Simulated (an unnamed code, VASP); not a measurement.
# Cross-check of NaB between VASP and the unnamed code, part 2 of 2

Wanted: the spread between two codes on one cell, functional and k mesh. The cell is taken from a series of runs on this material, whose earlier steps may have relaxed, scaled, displaced or heated it; both programs get it as it stands.

VASP 6.6.1 and the unnamed code.

So far: Set-up; VASP: zone-centre phonons, PBEsol.

## (3) the unnamed code: zone-centre phonons, PBEsol

Level of this step: the unnamed code beside VASP: Kohn-Sham DFT, plane waves, PBEsol (unnamed code).

The unnamed code runs on its default PAW (the set named soft_2) files.

The same cell, functional, mesh and smearing now go to the unnamed code, which takes its cutoff from its data sets.

input.yaml

```yaml
crystal:
  lattice:
    - [2.7395230115, 0.0, 0.0]
    - [0.0, 2.7395230115, 0.0]
    - [0.0, 0.0, 7.9293461246]
  atoms:
    - { symbol: Na, position: [0.0, 0.5, 0.3051356512] }
    - { symbol: Na, position: [0.5, 0.0, 0.6948643488] }
    - { symbol: B, position: [0.0, 0.5, 0.9873526072] }
    - { symbol: B, position: [0.5, 0.0, 0.0126473928] }
kpoints:
  mp_grid: { grid: [14, 14, 6] }
hamiltonian:
  xc: pbesol
scf:
  occupations: { method: methfessel_paxton, width: 0.15 }
output:
  eigenvalues: true
phonons:
  method: dfpt
```

Run with:

```console
$ dft run input.yaml --threads 4 --pin off --max-ram 7168MiB --backend cpu --events-out ev --progress --plain --runs-dir out
```

Numbers of over 12 decimals in the logs are rounded to 6 here.

Log:

```text
zone centre: on kpoints.mp_grid the ground state, and the responses unless they are solved on pairs of k-points, stand on 256 of the mesh's 1176 k-points, reduced under 4 symmetry operations, with k and −k counted as one. Each operation leaves every solved displacement unchanged or reverses it
Engine: dft, x86_64-unknown-linux-gnu
Pseudopotentials: kind: paw
Pseudopotential: Na, paw, valence charge 9, recommended cutoff 420 eV (normal), Na.paw
Pseudopotential: B, paw, valence charge 3, recommended cutoff 420 eV (normal), B.paw
Functional definition: PBEsol
  exchange = pbesol_x
  correlation = pbesol_c
Crystal: 4 atoms, lattice volume = 59.510 Å³
Basis set: ecut = 420 eV, 1175 PW (Γ), exchange–correlation on 40×40×108 points (8 copies of the dense FFT grid, shifted against one another)
Bands: 16, of which v1, the nominal top of the filled ones, is band 12 counted from 1 (11 counted from 0)
Symmetry: 16 space group operations
k-points: 256 of 1176 (irreducible under 4 space group operations, time reversal used)
Non-local potential: Na, projectors of the file, l = 0: 3, l = 1: 2, l = 2: 1
Non-local potential: B, projectors of the file, l = 0: 2, l = 1: 2, l = 2: 1
PAW form: soft (Blöchl's): semilocal exchange-correlation on the pseudo side does not see the compensation charge
PAW frozen core: Na, regenerated for the run's functional, and the local potential with it (the file was generated under x = pbe(κ = 0.804, μ = 0.219515), c = pbe(β = 0.066725))
PAW frozen core: B, regenerated for the run's functional, and the local potential with it (the file was generated under x = pbe(κ = 0.804, μ = 0.219515), c = pbe(β = 0.066725))
PAW one-centre angular grid: Na, 110 points (default); XC on 64 Gauss nodes
PAW one-centre angular grid: B, 110 points (default); XC on 64 Gauss nodes
Initial density: superposition of atomic densities (neutral atoms: chi_scale 0, normalization atom), corrected by the library's trained network
Initial wavefunctions: pseudopotential atomic-orbital guess
Functional: x = pbesol(κ = 0.804, μ = 0.123457), c = pbesol(β = 0.046)
SCF iter   1: F=—  HF=-3253.390242 eV  |F-HF|=—  |Δ(HF+E_count)|=         —  Δρ=4.29e-3  dr2=1.51e-2  ethr=1.77e-3  ⟨swp⟩=5.0  Hψ=18017  notcnv=0
preconditioner: auto → none  [metal: Δε(μ)=0.034 eV  Ē_g=7.395 eV  σ=0.150 eV  W_gap=0.19  n_scr=8 (ndim 8)  ℏωp=13.6 eV  f_vac=0.000  D(μ)=1.64/eV (n_scr^D=4)  sad-step TF]
SCF iter   2: F=—  HF=-3253.387652 eV  |F-HF|=—  |Δ(HF+E_count)|=   2.59e-3  S|Δr|=    0.00e0  Δρ=2.16e-3  dr2=8.93e-3  ethr=6.28e-5  ⟨swp⟩=1.1  Hψ=6287  notcnv=0
SCF iter   3: F=—  HF=-3253.387094 eV  |F-HF|=—  |Δ(HF+E_count)|=   5.58e-4  S|Δr|=    0.00e0  Δρ=8.60e-4  dr2=4.04e-3  ethr=3.72e-5  ⟨swp⟩=1.7  Hψ=5047  notcnv=0
SCF iter   4: F=—  HF=-3253.386629 eV  |F-HF|=—  |Δ(HF+E_count)|=   4.65e-4  S|Δr|=    0.00e0  Δρ=2.53e-4  dr2=4.11e-5  ethr=1.68e-5  ⟨swp⟩=1.2  Hψ=4143  notcnv=0
SCF iter   5: F=—  HF=-3253.386628 eV  |F-HF|=—  |Δ(HF+E_count)|=   1.22e-6  S|Δr|=    0.00e0  Δρ=8.24e-5  dr2=6.79e-6  ethr=1.71e-7  ⟨swp⟩=2.3  Hψ=7135  notcnv=0
SCF iter   6: F=—  HF=-3253.386629 eV  |F-HF|=—  |Δ(HF+E_count)|=   1.45e-6  S|Δr|=    0.00e0  Δρ=2.05e-5  dr2=3.88e-7  ethr=2.83e-8  ⟨swp⟩=1.1  Hψ=4127  notcnv=0
SCF iter   7: F=—  HF=-3253.386629 eV  |F-HF|=—  |Δ(HF+E_count)|=   7.39e-7  S|Δr|=    0.00e0  Δρ=2.90e-6  dr2=4.47e-9  ethr=1.62e-9  ⟨swp⟩=1.2  Hψ=4159  notcnv=0
SCF iter   8: F=—  HF=-3253.386629 eV  |F-HF|=—  |Δ(HF+E_count)|=   3.33e-9  S|Δr|=    0.00e0  Δρ=2.98e-7  dr2=4.28e-11  ethr=1.86e-11  ⟨swp⟩=2.1  Hψ=7144  notcnv=0
SCF iter   9: F=-3253.386629 eV  HF=-3253.386629 eV  |F-HF|=9.09e-13  |Δ(HF+E_count)|=  2.00e-11  S|Δr|=    0.00e0  Δρ=3.08e-8  dr2=3.43e-13  ethr=1.00e-12  ⟨swp⟩=5.4  Hψ=15746  notcnv=0
the search or the solves at the SCF's close seem to have found levels that the self-consistency loop had missed (the run counts 4). By its estimate they hold under 1e-12 electrons; where the run keeps them, the occupations were computed again with them
SCF 1 converged in 9 iterations: F = -3253.386629 eV  dr2 = 3.43e-13
  greatest PAW one-centre occupation: 0.999 electrons in one spin orbital (limit 2), on the Na atom at site 1 (counted from 0), in its partial waves of l = 0
DFPT response loops at Γ: preconditioner auto → Kerker (q_TF=auto, 2.345 Å⁻¹) (partly filled bands, converged f_vac=0.000); β = 1.00, the filter's whole step (`scf.mixing.beta` (0.50) is not read by the response loops under this deck's `scf.mixing.preconditioner`; to damp them name `kerker` or `kerker_dos`, under which they read `scf.mixing.beta`, and type it under 1.00, their step now; both keys bind the ground state too); Broyden in place of MSR1
SCF converged after 9 iterations
Stability not checked: this state was not tested for a lower state beside it, because cold or Methfessel-Paxton smearing, or corrected tetrahedra, fill the levels in a way that the test cannot read (fill_not_monotonic; see scf.lower_state_search)
Free energy (F): -3253.386629 eV
Harris-Foulkes:  -3253.386629 eV  (|F-HF|=9.09e-13)
Internal energy: -3253.386569 eV  (E = F + TS)
E sigma→0 (E₀):  -3253.386614 eV
Entropy (-TS):   -0.000060 eV (-0.015 meV/atom)
Fermi energy:    5.678065 eV
--- Per-component energies (eV) ---
  E_band       = -409.346942
  E_kinetic    = 327.445743
  E_local      = -2615.202067  (includes V_loc(G=0)·N_el)
  E_nonlocal   = 258.227518
  E_hartree    = 937.004561
  E_xc         = -137.576765
  E_vxc        = -171.455168  (∫ρ·V_xc dr)
  E_paw        = -657.143877  (= ΣΔE_a)
  E_vpaw       = -82.372017  (= ΣTr[D̂ρ^β])
  E_aug_tail   = -0.000068  (compensation charges beyond the density's cutoff)
  E_ewald      = -1366.280423
  E_core_change = 0.138809  (= ΣΔE_core)
  E_smearing   = -0.000060  (= −TS)
  E_closure    = 0.000000  (closes the sum)
  Σ components = -3253.386629   (vs F -3253.386629, Δ=0.00e0)
--- Band table (eV; the first three rows and the last of 256) ---
  k-point 0: bands = [... 8 lower, -6.3516, 0.4576, 2.2999, 5.9063, 5.9063, 7.1810, 8.5081, 13.2824]
  k-point 1: bands = [... 8 lower, -6.3506, 0.3863, 2.4909, 5.9064, 5.9064, 6.5105, 9.2975, 13.2623]
  k-point 2: bands = [... 8 lower, -6.3486, 0.2660, 2.9171, 5.6381, 5.9063, 5.9063, 10.5362, 13.1146]
  k-point 255: bands = [... 8 lower, 0.2196, 0.2196, 2.8791, 2.8791, 7.5483, 7.5483, 11.0411, 11.0411]
--- Phonons (Γ-DFPT): 4 representative perturbations + reference, on 256 of 1176 k-points (Σ response iterations 12) ---
  k mesh reduced under 4 symmetry operations, with k and −k counted as one. Each operation leaves every solved displacement unchanged or reverses it
  ASR residual: 4.056e-5 → 0.000e0 eV/Å²; symmetrization residual: 1.161e-6 eV/Å²
  ASR residual per site (eV/Å²): 4.06e-5 4.06e-5 5.27e-6 5.27e-6
  Γ frequencies (cm⁻¹): -303.19 -303.19 0.00 0.00 0.00 13.46 13.46 44.03 44.03 196.09 304.80 482.83
  non-analytic LO–TO correction: not included (Born effective charges unavailable; polar crystals: no LO–TO splitting at Γ)
```

Elapsed: 18 s, on 4 threads of Intel Xeon Platinum 8488C (Sapphire Rapids), shared host.

Reading the cycles: dr2 is the Hartree energy of the density residual (eV), the measure of convergence; HF is the Harris–Foulkes estimate of the energy, which meets the free energy F at convergence.

## (4) Side by side

Known differences besides the potentials themselves: the data sets hold 24 valence electrons in the unnamed code (on its default PAW (the set named soft_2) files) and 20 in VASP; the cutoff is 420 eV in the unnamed code and 500 eV in VASP; the unnamed code makes its cores anew for this functional, VASP keeps those of its PBE data sets. Total energies have different zeros and are not compared.

Both answers:

```
                                                   quantity  unnamed   VASP  difference
optical mode 1 to 2 (imaginary, printed as negative) (cm⁻¹)  -303.2  -298.9        -4.3
                                 optical mode 3 to 4 (cm⁻¹)    13.5    17.8        -4.4
                                 optical mode 5 to 6 (cm⁻¹)    44.0    46.9        -2.8
                                      optical mode 7 (cm⁻¹)   196.1   197.4     -0.67 %
                                      optical mode 8 (cm⁻¹)   304.8   306.3     -0.49 %
                                      optical mode 9 (cm⁻¹)   482.8   483.3     -0.10 %
```

Modes are paired by rising frequency, not by their patterns, so a pair may set unlike modes beside each other; they are those without the splitting of longitudinal modes.

## (5) Outcome

```yaml
r_m_s_difference_of_the_optical_zone_centre_modes_each_program_s_sorted_by_frequency_zone_centre_phonons_pbesol: 3.3 cm⁻¹
difference_in_optical_mode_7_zone_centre_phonons_pbesol: -0.7 %
```

The r.m.s. difference of the optical zone-centre modes, each program's sorted by frequency is 3.3 cm⁻¹ (zone-centre phonons, PBEsol). The data sets hold unlike numbers of valence electrons (24 in the unnamed code and 20 in VASP), so part of the differences may come from the potentials. Among the rows given in per cent, the largest difference of the zone-centre phonons, PBEsol pair is in optical mode 7, -0.7 %. How closely two codes agree says nothing of how well the functional describes the real material.

[Lines on the potential files, build, host, timing and source positions are cut from VASP's logs without a mark.]

[Logs are printed without paths, hosts, clocks, repeated set-up lines and the standing remarks that a program may print on its own settings, such as how far it seeks lower states.]

[Hosts, paths, dates, database ids (printed as entryN), source tags and the programs' standing remarks are cut or masked in the printed files.]

[VASP runs that did not converge can be left out without a line of their own.]
